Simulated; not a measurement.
# Does relaxation matter for the field gradients of B5H9?

Start: a structure deposited in the COD, atoms as given.

Space group I4mm (No. 107); a = 7.1600, c = 5.3800 Å.

```
site  Wyckoff  site symmetry       x       y       z
  B1       2a            4mm  0.0000  0.0000  0.2020
  B2       8d            .m.  0.1750  0.0000  0.0000
  H6       8d            .m.  0.8280  0.5000  0.5920
 H10       2a            4mm  0.0000  0.0000  0.4270
 H11       8c            ..m  0.1360  0.1360  0.8350
```

One atom of each set is listed; the run and its k-mesh use a cell of 14 atoms with edges of 5.73, 5.73, 5.73 Å.

The numbers come from a DFT calculation (PBE, plane waves and PAW, scalar-relativistic, 420 eV cutoff, Γ-centred 7×7×7 k-points, Fermi–Dirac smearing 0.05 eV).

The largest force at the start is 0.95 eV/Å. Relaxing the ions at fixed cell moves them by 0.274 Å at most (atom 6, H) and 0.171 Å rms. End positions:

B1 (0.0000, 0.0000, 0.2286)
B2 (0.1763, 0.0000, 0.0191)
H6 (0.8412, 0.5000, 0.5443)
H10 (0.0000, 0.0000, 0.4495)
H11 (0.1336, 0.1336, 0.8514)

| site | moved (Å) | first shell before | first shell after | V_zz before (10²¹ V/m²) | η before |
| --- | --- | --- | --- | --- | --- |
| B1 | 0.143 | 1 H at 1.21 Å, 4 B at 1.66 Å | 1 H at 1.19 Å, 4 B at 1.69 Å | -0.24 | 0.00 |
| B2 | 0.103 | 3 H at 1.20–1.35 Å, 3 B at 1.66–1.77 Å | 3 H at 1.19–1.35 Å, 3 B at 1.69–1.78 Å | -1.90 | 0.55 |
| H6 | 0.274 | 1 B at 1.20 Å | 1 B at 1.19 Å | 1.89 | 0.08 |
| H10 | 0.121 | 1 B at 1.21 Å | 1 B at 1.19 Å | 1.91 | 0.00 |
| H11 | 0.091 | 2 B at 1.35 Å, angle 82° | 2 B at 1.35 Å, angle 83° | -0.96 | 0.07 |

**Question.** How do the gradients change?

**Answer.** 

```
site  V_zz after  η after  change of V_zz
  B1       -0.46     0.00           -0.22
  B2       -1.90     0.50            0.00
  H6        2.02     0.05           +0.13
 H10        2.12     0.00           +0.21
 H11       -0.95     0.06           +0.01
```

The largest change of V_zz is on B1, from -0.24 to -0.46. The whole tensor moves most on H6, by 0.88 along its most changed direction. In per cent, |V_zz| changes by 0 on B, -1 to +11 on H (all sites that start above 0.5). The bond to hydrogen gets shorter (H–B from 1.21 to 1.19 Å), and the gradient at hydrogen rises steeply with it.

Time and hardware: of two timed runs behind this (inputs of 14 atoms), the shorter took 19 s of wall time and the longer 61 s, on one thread of Arm Neoverse V1. Launch command: `dft run input.yaml --threads 1 --pin off --max-ram 2560MiB --backend cpu --events-out ev --progress --plain --runs-dir out`. The hosts were shared with other jobs. The program was a development build.
